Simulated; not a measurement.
# How much do the gradients of Al3NO3 depend on the method?

Cell: a computed structure from the Materials Project (it need not be an observed phase).

```cif
data_Al3NO3
_symmetry_space_group_name_H-M 'R-3m:H'
_symmetry_Int_Tables_number 166
_cell_length_a 5.6616
_cell_length_b 5.6616
_cell_length_c 14.0922
_cell_angle_alpha 90.000
_cell_angle_beta 90.000
_cell_angle_gamma 120.000
loop_
_atom_site_label
_atom_site_type_symbol
_atom_site_symmetry_multiplicity
_atom_site_Wyckoff_symbol
_atom_site_fract_x
_atom_site_fract_y
_atom_site_fract_z
Al1 Al 6 c 0.0000 0.0000 0.8667
Al3 Al 3 b 0.0000 0.0000 0.5000
Al4 Al 9 e 0.1667 0.8333 0.3333
N N 6 c 0.0000 0.0000 0.2631
O O 18 h 0.8418 0.1582 0.4177
```

One atom of each set is listed; the run and its k-mesh use a cell of 14 atoms with edges of 5.72, 5.72, 5.72 Å.

First run. Method: Kohn–Sham DFT, PBE, plane waves and PAW, scalar-relativistic, 420 eV cutoff, Γ-centred 5×5×5 k-points, Fermi–Dirac smearing 0.02 eV.

```csv
site,V_zz (10²¹ V/m²),η
Al1,-3.11,0.00
Al3,0.094,0.00
Al4,-5.54,0.05
N,1.56,0.00
O,3.72,0.48
```

Second run. The same atoms and settings, except that the functional is r2SCAN and the cutoff is 500 eV.

**Question.** What does the second run give?

**Answer.** 

```json
{"site": "Al1", "V_zz": "-3.12", "η": "0.00", "change of V_zz": "-0.01"}
{"site": "Al3", "V_zz": "0.12", "η": "0.00", "change of V_zz": "+0.02"}
{"site": "Al4", "V_zz": "-5.53", "η": "0.04", "change of V_zz": "+0.01"}
{"site": "N", "V_zz": "1.52", "η": "0.00", "change of V_zz": "-0.04"}
{"site": "O", "V_zz": "3.73", "η": "0.51", "change of V_zz": "+0.01"}
```

The largest change of V_zz is on N, from 1.56 to 1.52. In per cent, |V_zz| changes by 0 on Al, -2 on N, 0 on O (all sites that start above 0.5).

For the second run: At this cell the r2SCAN pressure is -6 GPa, so with r2SCAN the cell would shrink if it were relaxed. The entry's cell may itself be off. With these PAW files V_zz is typically within 2 to 3 % of all-electron values, but misses above 10 % occur on Al.

Run times: of two timed runs behind this (inputs of 14 atoms), the shorter took 14 s of wall time and the longer 27 s, on one thread of Arm Neoverse V1. Launch command: `dft run input.yaml --threads 1 --pin off --max-ram 2560MiB --backend cpu --events-out ev --progress --plain --runs-dir out`. The hosts were shared, and the program was a development build.
